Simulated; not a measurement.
The system is CaMn2As2.

```
As Mn Ca
1.0
     4.00034    0.00000    0.00000
    -2.00017    3.46439    0.00000
     0.00000    0.00000    6.99554
As Mn Ca
2 2 1
Direct
  0.33333 0.66667 0.27090
  0.66667 0.33333 0.72910
  0.66667 0.33333 0.38413
  0.33333 0.66667 0.61587
  0.00000 0.00000 0.00000
```

The cell is a database's computed one.

```yaml
Program: an electronic-structure code
Task: relaxation of cell and atoms
Functional: BLYP
Dispersion: D4
Potentials_or_basis: built-in PAW
Cutoff: "420 eV (not typed: the program's choice for these potentials)"
k_mesh: 8 × 8 × 4
Occupations: fermi-dirac, width 0.05 eV
Spin: collinear spin, ferromagnetic start
Starting_moments: "[0.0, 0.0, 4.0, 4.0, 0.0] μB"
```

At the start: volume 19.39 Å³/atom.

How do energy, volume and symmetry change on relaxing?

It ends after 5 steps and the volume is 18.76 Å³/atom (-3.2 %); space group P-3m1 (No. 164, to 0.05 Å); moment 4.81 μB per cell.

The path:
```csv
step,energy change (eV),largest force (eV/Å),volume (Å³)
1,0.0000,0.1094,96.95
2,-0.0177,0.1504,93.80
3,-0.0218,0.0175,93.83
4,-0.0219,0.0033,93.81
5,-0.0214,0.0033,93.81
```

Final structure:
```
As Mn Ca
1.0
     3.95153    0.00000    0.00000
    -1.97577    3.42213    0.00000
     0.00000    0.00000    6.93701
As Mn Ca
2 2 1
Direct
  0.33333 0.66667 0.26778
  0.66667 0.33333 0.73222
  0.66667 0.33333 0.38546
  0.33333 0.66667 0.61454
  0.00000 0.00000 0.00000
```

Caveat: the plane-wave basis is chosen anew once the cell has moved, so the energies of steps on either side of that aren't comparable; only a ferromagnetic start was run, and an antiferromagnetic order may lie lower in energy; pairwise dispersion overbinds metals, which lowers pressure and volume; the PAW data sets come from PBE, with cores solved anew for the run's functional, which leaves a small shift of forces and pressure.

Timing: the BLYP+D4 cell relaxation behind this (5 atoms in its input) needed 35 s of wall time on 2 threads of Intel Xeon Platinum 8488C (Sapphire Rapids), with a peak memory of 0.67 GiB. Launch command: `dft run input.yaml --threads 2 --pin off --max-ram 5632MiB --backend cpu --events-out ev --progress --plain --runs-dir out`. The host was shared, and the program was a development build.
